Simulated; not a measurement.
How much do the gradients of CsSn2Br5 depend on the method?

Cell: a Materials Project structure (computed, not necessarily an observed phase), atoms as given.

```cif
data_CsSn2Br5
_symmetry_space_group_name_H-M 'I4/mcm'
_symmetry_Int_Tables_number 140
_cell_length_a 8.5529
_cell_length_b 8.5529
_cell_length_c 15.7716
_cell_angle_alpha 90.000
_cell_angle_beta 90.000
_cell_angle_gamma 90.000
loop_
_atom_site_label
_atom_site_type_symbol
_atom_site_symmetry_multiplicity
_atom_site_Wyckoff_symbol
_atom_site_fract_x
_atom_site_fract_y
_atom_site_fract_z
Cs Cs 4 a 0.0000 0.0000 0.2500
Sn Sn 8 h 0.6851 0.1851 0.0000
Br7 Br 16 l 0.3393 0.8393 0.6264
Br13 Br 4 c 0.0000 0.0000 0.5000
```

One atom of each set is listed; the run and its k-mesh use a cell of 16 atoms with edges of 9.94, 9.94, 9.94 Å.

First run. The numbers come from a DFT calculation (PBE, plane waves and PAW, scalar-relativistic, 420 eV cutoff, Γ-centred 5×5×5 k-points, Fermi–Dirac smearing 0.02 eV).

```json
{"site": "Cs", "V_zz (10²¹ V/m²)": "-0.17", "η": "0.00"}
{"site": "Sn", "V_zz (10²¹ V/m²)": "14.60", "η": "0.53"}
{"site": "Br7", "V_zz (10²¹ V/m²)": "19.53", "η": "0.07"}
{"site": "Br13", "V_zz (10²¹ V/m²)": "-22.1", "η": "0.00"}
```

Second run. The same atoms and settings, except that the gradients are read without the response of the frozen cores to their surroundings (frozen_core: stored), which the first run includes.

Problem. Given the first result, estimate the second.

Solution. 

| site | V_zz | η | change of V_zz |
| --- | --- | --- | --- |
| Cs | -0.17 | 0.00 | 0.00 |
| Sn | 13.73 | 0.54 | -0.87 |
| Br7 | 18.63 | 0.07 | -0.90 |
| Br13 | -21.2 | 0.00 | +0.92 |

The largest change of V_zz is on Br13, from -22.1 to -21.2. In per cent, |V_zz| changes by -6 on Sn, -5 to -4 on Br (all sites that start above 0.5).

Without spin–orbit coupling (the program notes it for Cs and Sn) the gradients can shift by some per cent, and by up to a factor of two, as the program warns.

Cost: of two timed runs behind this (inputs of 16 atoms), the shorter took 50 s of wall time and the longer 51 s, on one thread of Intel Xeon 6975P-C (Granite Rapids). Launch command: `dft run input.yaml --threads 1 --pin off --max-ram 2560MiB --backend cpu --events-out ev --progress --plain --runs-dir out`. The hosts were shared, so the times are rough. The program was a development build.
